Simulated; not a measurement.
The system is BaMn2P2.

```xyz
5
Lattice="-2.0185 2.0185 6.5305 2.0185 -2.0185 6.5305 2.0185 2.0185 -6.5305" Properties=species:S:1:pos:R:3 pbc="T T T"
Ba    0.0000    0.0000    0.0000
Mn    2.0185    0.0000    3.2652
Mn    0.0000    2.0185    3.2652
P     0.0000    0.0000    8.3982
P     0.0000    0.0000    4.6628
```

| Property | Result |
| --- | --- |
| Program | unnamed code |
| Task | relaxation of cell and atoms |
| Functional | RPBE |
| Dispersion | D4 |
| Potentials or basis | built-in PAW |
| Cutoff | 420 eV (not typed: the program's choice for these potentials) |
| k mesh | 9 × 9 × 9 |
| Occupations | fermi-dirac, width 0.05 eV |
| Spin | collinear spin, ferromagnetic start |
| Starting moments | [0.0, 4.0, 4.0, 0.0, 0.0] μB |

At the start: volume 21.29 Å³/atom.

Task: Where does the relaxation end?

Result: It ends after 7 steps and the volume is 17.99 Å³/atom (-15.5 %); space group I4/mmm (No. 139, to 0.05 Å); moment 2.95 μB per cell.

The path:
| step | energy change (eV) | largest force (eV/Å) | volume (Å³) |
| --- | --- | --- | --- |
| 1 | 0.0000 | 1.1930 | 106.43 |
| 2 | -0.6144 | 1.1754 | 97.78 |
| 3 | -0.9082 | 0.9327 | 91.60 |
| 4 | -0.9548 | 0.6028 | 89.64 |
| 5 | -0.9933 | 0.0208 | 89.73 |
| 6 | -0.9935 | 0.0084 | 89.95 |
| 7 | -0.9906 | 0.0081 | 89.95 |

Final structure:
```
CELL_PARAMETERS angstrom
-1.87744 1.87744 6.37962
1.87744 -1.87744 6.37962
1.87744 1.87744 -6.37962
ATOMIC_POSITIONS crystal
Ba 0.00000 0.00000 0.00000
Mn 0.25000 0.75000 0.50000
Mn 0.75000 0.25000 0.50000
P 0.65061 0.65061 0.00000
P 0.34939 0.34939 0.00000
```

Caveat: the volume moved by over 15 %; the plane-wave basis is chosen anew once the cell has moved, so the energies of steps on either side of that aren't comparable; the volume moved by -15 % from the deposited cell, more than functionals usually miss; only a ferromagnetic start was run, and an antiferromagnetic order may lie lower in energy; the PAW data sets come from PBE, with cores solved anew for the run's functional, which leaves a small shift of forces and pressure.

Run time: the RPBE+D4 cell relaxation behind this (5 atoms in its input) took 4.6 min of wall time on 2 threads of Intel Xeon at 2.5 GHz (Skylake/Cascade Lake), with a peak memory of 0.73 GiB. Launch command: `dft run input.yaml --threads 2 --pin off --max-ram 5632MiB --backend cpu --events-out ev --progress --plain --runs-dir out`. The host was shared with other jobs. The program was a development build.
